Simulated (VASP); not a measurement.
Runs of VASP 6.6.1 on TePtSe. It takes space group P3m1 (No. 156, trigonal). Conventional cell: a = 3.908 Å, b = 3.908 Å, c = 5.342 Å, α = 90.00°, β = 90.00°, γ = 120.00°. Pt (site symmetry 3m) has 3 Se at 2.59 Å and 3 Te at 2.65 Å as nearest neighbours. Around Te (site symmetry 3m) lie 3 Pt at 2.65 Å. Around Se (site symmetry 3m) lie 3 Pt at 2.59 Å. The cell comes from a database or a generator and needn't be the stable form of this composition.

| level | gap on the mesh (eV) | pressure (GPa) | relaxed volume (Å³/atom) | largest force (eV/Å) |
| --- | --- | --- | --- | --- |
| r2SCAN | none | 0.0 | 23.56 | 0.01 |
| AM05 | none | 0.0 | (a) | - |
| RPBE | 0.86 | 0.0 | (b) | 0.01 |
| PBEsol | none | 0.0 | 21.80 | 0.01 |
| PW91 | none | 0.0 | 23.54 | 0.01 |

Alike in all rows: task relaxation of cell and atoms; potentials or basis VASP PAW PBE potentials, release 64 (Pt, Te, Se); no spin polarisation; cell relaxed; k mesh 8 × 8 × 5; cutoff (eV) 600; smearing fermi-dirac 0.05 eV.

**Question.** Estimate the missing entries.

**Answer.** (a) 21.98; (b) 33.93.

Caveats: the PAW data sets were made with another functional, which shifts forces and pressure a little; the volume moved by over 15 % at a fixed basis, so the end points are rough (some runs); spin-orbit coupling is left out, which moves the levels of the heavy elements (some runs); an odd mesh through Γ misses points on the zone boundary, where band edges often lie (some runs); this functional lacks dispersion, which binds the layers, so the pressure and a relaxed spacing across them are unreliable, and here the layers came unbound (some runs).

A k mesh can miss the band edges, and the runs leave out spin-orbit coupling on Pt, Se, Te.

A gap of «none» marks a metal or a gap under the smearing width.

Runs at the PBE level aren't shown here.

Wall times with 3 atoms in the input: r2SCAN cell relaxation, 3.5 min; PW91 cell relaxation, 3.7 min; AM05 cell relaxation, 3.8 min; PBEsol cell relaxation, 4.6 min; RPBE cell relaxation, 17 min. They ran on one MPI rank of Intel Xeon 6975P-C (Granite Rapids). Launch command: `mpirun -np 1 vasp_std > vasp.out`. This isn't a like-for-like benchmark. The hosts were shared with other jobs, which can slow a run.
